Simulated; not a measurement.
CaBr2: computed properties

Theory: DFT r2SCAN, scalar-relativistic, plane waves, PAW.

Plane waves to 500 eV, a k mesh through Γ of 4×4×6 on the computed 6-atom cell and Gaussian smearing (0.02 eV); no spin polarisation.

The structure is relaxed at this level of theory with its symmetry kept. Whether it is the stable form of this composition wasn't checked.

```cif
data_structure
_symmetry_space_group_name_H-M 'Pnnm'
_symmetry_Int_Tables_number 58
_cell_length_a 6.5917
_cell_length_b 6.9317
_cell_length_c 4.3372
_cell_angle_alpha 90.000
_cell_angle_beta 90.000
_cell_angle_gamma 90.000
_cell_volume 198.17
loop_
_atom_site_label
_atom_site_type_symbol
_atom_site_symmetry_multiplicity
_atom_site_Wyckoff_symbol
_atom_site_fract_x
_atom_site_fract_y
_atom_site_fract_z
_atom_site_occupancy
Ca1 Ca 2 a 0.00000 0.00000 0.00000 1
Br1 Br 4 g 0.26422 0.33716 0.00000 1
```

```json
{
 "Space group": "Pnnm (No. 58)",
 "Volume per atom": "33.03 Å³",
 "Formation energy from the elements' standard states (Br, Hg as crystals; uncorrected)": "-2.305 eV/atom",
 "Generalised Kohn–Sham band gap": "5.17 eV, indirect from (0.250, 0.000, 0.000) to Γ",
 "Löwdin character of the top 1 eV of the valence band": "Br 4p 98 %",
 "Electron masses at the edge by Cartesian direction of the standard setting (m_e; degenerate bands sorted by energy; no spin-orbit coupling)": "x: 1.1; y: 1.1; z: 0.52",
 "Hole masses at the edge by Cartesian direction of the standard setting (m_e; degenerate bands sorted by energy; no spin-orbit coupling)": "x: 4.3; y: 1.8; z: 3.1",
 "Bulk modulus": "22.3 GPa",
 "Its pressure derivative": "5.7",
 "Bader charges (e)": "Ca (2 in the cell) 1.58, Br (4 in the cell) -0.79"
}
```

Cost: 11 runs of about 20 core-minutes in all, on Arm Neoverse V2 (shared hosts).